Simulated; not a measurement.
**Two states of TiClO**

```xyz
12
Lattice="3.8179 3.3893 0.0000 3.8179 -3.3893 0.0000 0.0000 0.0000 8.1128" Properties=species:S:1:pos:R:3 pbc="T T T"
O     2.8634   -0.8473    7.6634
O     2.8634    2.5420    7.6634
O     0.9545    0.8473    0.4495
O     4.7724    0.8473    0.4495
Cl    0.9545    0.8473    5.4197
Cl    4.7724    0.8473    5.4197
Cl    2.8634   -0.8473    2.6931
Cl    2.8634    2.5420    2.6931
Ti    0.9545   -0.8473    7.1448
Ti    4.7724   -0.8473    7.1448
Ti    2.8634   -2.5420    0.9680
Ti    2.8634    0.8473    0.9680
```

Method: PBE, with U_eff = 1.21 eV on Ti d (all-electron-ortho-atomic projectors); PAW, plane waves to 420 eV, 4×4×3 (shifted by 0.5, 0.5, 0 steps) mesh, fermi-dirac occupations (width 0.1 eV), atoms fixed.

State A: Ti9 up, Ti10 up, Ti11 up, Ti12 down (collinear spin). State B: Ti9 up, Ti10 down, Ti11 up, Ti12 down (collinear spin).

Question: Compare the two self-consistent states.

Answer: State B is lower by 6.4 meV an atom at zero smearing; in free energy at this smearing B lies -5.8 meV an atom from A.

```
state  free energy (meV/atom)  largest moment in a small sphere (μB)  net moment (μB/cell)  gap on mesh (eV)  pressure (GPa)  largest force (eV/Å)
    A                     5.8                                   0.68                  2.00              0.44             0.9                  0.15
    B                     0.0                                   0.65                  0.00              0.79             0.7                  0.10
```

Origin: a database entry at a rescaled volume. Caveats: an odd or shifted mesh can miss the band edges, so this level's true gap may be smaller.

Run times: of two timed runs behind this (inputs of 12 atoms), the shorter needed 88 s of wall time and the longer 2.4 min, on 2 threads (processor not recorded). The program was a development build.
